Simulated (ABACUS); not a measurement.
## TiOs under changes of volume

One of the cells (14.609 Å³/atom); the others are scaled copies at fixed shape and fractional positions:

```
Os Ti
1.0
     3.08000    0.00000    0.00000
     0.00000    3.08000    0.00000
     0.00000    0.00000    3.08000
Os Ti
1 1
Direct
  0.00000 0.00000 0.00000
  0.50000 0.50000 0.50000
```

| Item | Value |
| --- | --- |
| Program | ABACUS 3.10.1 |
| Functional | PBE |
| Potentials or basis | PseudoDojo NC SR 0.4.1 PBE standard |
| Cutoff | 1143 eV |
| Density cutoff | 4572 eV |
| Basis | plane waves |
| k mesh | 9 × 9 × 9 |
| Occupations | fermi-dirac, width 0.05 eV |
| Spin | no spin polarisation |

```csv
volume (Å³/atom),energy over the lowest point (meV/atom),pressure (GPa)
13.733,68.97,21.9
14.025,35.39,15.1
14.317,13.50,9.1
14.609,?,?
14.901,0.00,-1.3
15.193,6.42,-5.8
15.486,20.52,-9.8
```

Q: What does the run at 14.609 Å³/atom give?

A: Energy over the lowest point 2.06 meV/atom; pressure 3.6 GPa.

Worked out: A Birch-Murnaghan fit of order 3 (a polynomial in V^(-2/3)) to the other rows has its minimum at 14.82 Å³/atom with B0 = V·E''(V) = 242 GPa and B' = 4.4. It gives 2.04 meV/atom at 14.609 Å³/atom, against the run's 2.06, and -dE/dV = 3.6 GPa, against 3.6.

Energies are extrapolated to zero smearing.

Timing: 7 timed runs behind this (PBE equation of state; inputs of 2 atoms) took 22 to 30 s of wall time each (median 24 s), on 4 MPI ranks of Intel Xeon Platinum 8259CL (Skylake/Cascade Lake). Launch command: `OMP_NUM_THREADS=1 mpirun -np 4 abacus > log`. The hosts were shared with other jobs.
